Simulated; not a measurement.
Clean, relaxed (100) surface of ScAl, space group Pm-3m (No. 221) (top face towards +c; atoms held fixed, by place in the list: 1, 2, 3):

```yaml
crystal:
  lattice:
    - [3.37910, 0.00000, 0.00000]
    - [0.00000, 3.37910, 0.00000]
    - [0.00000, 0.00000, 25.44775]
  atoms:
    - { symbol: Sc, position: [0.50000, 0.50000, 0.33402] }
    - { symbol: Al, position: [0.00000, 0.00000, 0.40041] }
    - { symbol: Sc, position: [0.50000, 0.50000, 0.46680] }
    - { symbol: Al, position: [0.00000, 0.00000, 0.53355] }
    - { symbol: Sc, position: [0.50000, 0.50000, 0.60072] }
    - { symbol: Al, position: [0.00000, 0.00000, 0.66154] }
```

All numbers below come from an electronic-structure code, DFT PBE, scalar-relativistic, plane waves, PAW. Plane waves to 420 eV, a k mesh through Γ of 9×9×1 on the computed 6-atom cell and Gaussian smearing (0.10 eV); no spin polarisation. The cell repeats along c with a dipole correction in the vacuum.

N (atom) is adsorbed on the top face, one adsorbate per 11.4 Å², and relaxed from 3 starting sites (fractions of a and b). E_ads counts from the clean slab and the free adsorbate (spin-polarised where it has unpaired electrons); negative means bound. Heights count from the highest slab atom after relaxation. Δφ is the top face's. Δp counts per cell along +c. Bonded neighbours lie within 1.25 times the sum of covalent radii (1.35 for H) and, on that scale, within 12 % of the closest. With the adsorbate the cell is lengthened along c to keep the vacuum.

```csv
start,ends at,E_ads (eV),height (Å),shortest contact,Δφ (eV),Δp (e·Å)
"top (Al) at (0.00, 0.00)","(0.00, 0.00), 1 bonded neighbour (Al)",-1.22,1.80,N–Al 1.80 Å,+4.67,-0.291
"bridge (Al-Al) at (0.00, 0.50)","(0.00, 0.50), 4 bonded neighbours (Al and Sc)",-6.47,0.19,N–Al 1.70 Å,+0.14,-0.007
"hollow (over Sc) at (0.50, 0.50)","(0.50, 0.50), 1 bonded neighbour (Sc)",-5.43,0.09,N–Sc 2.04 Å,+0.04,0.000
```

Among the sites tried, the lowest end comes from the bridge (Al-Al) at (0.00, 0.50) start; other sites may lie lower.

Each end is the local minimum or symmetric point that its start leads to.

Spin polarisation was left out, and a magnetic state may lie lower.

Wall-clock times, where recorded: PBE cell relaxation (2 atoms), 4.8 s on 2 threads; PBE single point, 44 s on one thread; PBE relaxation (4 runs, 6 to 7 atoms), 21 s to 3.4 min each on 1 to 2 threads. They ran on various AMD EPYC and Intel Xeon processors (where recorded). Launch command of the longest: `dft run input.yaml --threads 2 --pin off --max-ram 5120MiB --backend cpu --events-out ev --progress --plain --runs-dir out`. This isn't a like-for-like benchmark. Some hosts were shared, so the times are rough. The program was a development build.
